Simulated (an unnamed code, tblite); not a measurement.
## A script for HgF (GFN2-xTB)

These are simulated results from tblite 0.8.0, not measurements. The cell began as a measured structure and was relaxed with r2SCAN+rVV10 in plane waves (unnamed code). All runs are without spin polarisation.

It is tetragonal, I4/mmm (No. 139); a = 3.593 Å, c = 11.015 Å in the conventional setting, 17.77 Å³ an atom. Around Hg lie 1 F at 2.16 Å and 1 Hg at 2.53 Å; around F lie 1 Hg at 2.16 Å.

tblite solves periodic systems at the zone centre alone, so the script builds a cluster of 3×3×1 conventional cells (72 atoms), which folds in a coarse mesh of k points.

Input script:

```python
import json
from ase import Atoms
from ase.build import make_supercell
from ase.units import Bohr, GPa, Hartree
from tblite.interface import Calculator

atoms = Atoms(['Hg', 'Hg', 'F', 'F'],
              cell=[[-1.796335, 1.796335, 5.507368], [1.796335, -1.796335, 5.507368], [1.796335, 1.796335, -5.507368]],
              scaled_positions=[[0.114833, 0.114833, -0.0], [0.885167, 0.885167, -0.0], [0.31056, 0.31056, 0.0], [0.68944, 0.68944, 0.0]],
              pbc=True)
cluster = make_supercell(atoms, [[0, 3, 3], [3, 0, 3], [1, 1, 0]])
calc = Calculator('GFN2-xTB', cluster.numbers, cluster.positions / Bohr, lattice=cluster.cell[:] / Bohr, periodic=cluster.pbc)
calc.set('temperature', 0.02 / Hartree)
calc.set('max-iter', 150)
res = calc.singlepoint()
levels = res.get('orbital-energies') * Hartree
nv = round(res.get('orbital-occupations').sum() / 2)
cells = len(cluster) // len(atoms)
out = {'energy_per_cell': res.get('energy') * Hartree / cells, 'homo': levels[nv - 1], 'lumo': levels[nv],
       'stress': (-res.get('virial') * Hartree / cluster.get_volume() / GPa).tolist(), 'charges': res.get('charges')[:len(atoms)].tolist(), 'electrons': 2 * nv / cells}
json.dump(out, open('results.json', 'w'))
for key, value in out.items():
    print(key, value)
```

Command: `python run.py`.

Output:

```
------------------------------------------------------------
  cycle        total energy    energy error   density error
------------------------------------------------------------
      1     -198.4773995652  -1.9866834E+02   6.0768619E-01
      2     -199.9043946532  -1.4269951E+00   3.3839290E-01
      3     -200.1624653230  -2.5807067E-01   8.6938396E-02
      4     -200.1780763633  -1.5611040E-02   7.9465732E-02
      5     -200.1537231576   2.4353206E-02   1.0900723E-01
      6     -200.1850670713  -3.1343914E-02   6.4305693E-02
      7     -200.2002290010  -1.5161930E-02   2.6909756E-03
      8     -200.2002593836  -3.0382556E-05   6.3974729E-05
      9     -200.2002593796   3.9286476E-09   7.4304122E-05
     10     -200.2002593909  -1.1263609E-08   4.4344218E-06
------------------------------------------------------------

energy_per_cell -302.6514744702123
homo -10.469442040424044
lumo -9.06578472680545
stress [[11.800299721859904, 5.242142043617043e-06, 1.8480913640751797e-14], [5.2421420436413e-06, 11.800299721859888, 1.2019199184279827e-14], [1.8457625875170583e-14, 1.2057450804017493e-14, 6.724873003350607]]
charges [0.4401718494815902, 0.4401718495719116, -0.44020665251663726, -0.440206652450583]
electrons 18.0
```

The cycle table is in hartree for the whole cluster, and the lines after it are in eV (the energy for one cell). The printed stress is in GPa and positive in compression, and the pressure is its mean diagonal.

GFN2-xTB gives a gap of 1.40 eV. On the same cell, plane-wave PBE (unnamed code, 10×10×10 k points and the special points) gives a gap of 1.36 eV and r2SCAN a gap of 1.58 eV; on shared hosts these took about 12 and 35 core-seconds on the 4-atom cell. Spin-orbit coupling, left out in all these runs, can cut or reorder the gap by tenths of an eV, up to about 1 eV with Pb or Bi. xTB was fitted to molecules, so gaps, charges and pressures of solids can be far off, and the gap also depends on the size of the cluster.

The same script was run on cells scaled at fixed shape and fractional coordinates:

```csv
volume (Å³/atom),energy (meV/atom),"pressure (GPa, positive in compression)",gap (eV)
15.64,187.5,18.87,2.18
16.71,79.3,13.85,1.74
17.77,0.0,10.11,1.40
18.84,-58.0,7.33,1.15
19.90,-99.3,5.17,0.93
```

The minimum lies beyond the largest of these volumes.

xTB was fitted mostly to molecules, and a small cluster samples few k points, so gaps, pressures and kinks along a curve can be far from a solid's.

Spin-orbit coupling is left out; in compounds of Pb, Bi, Tl or Hg it can lower a gap by up to about 1 eV, split its edges or invert the bands.
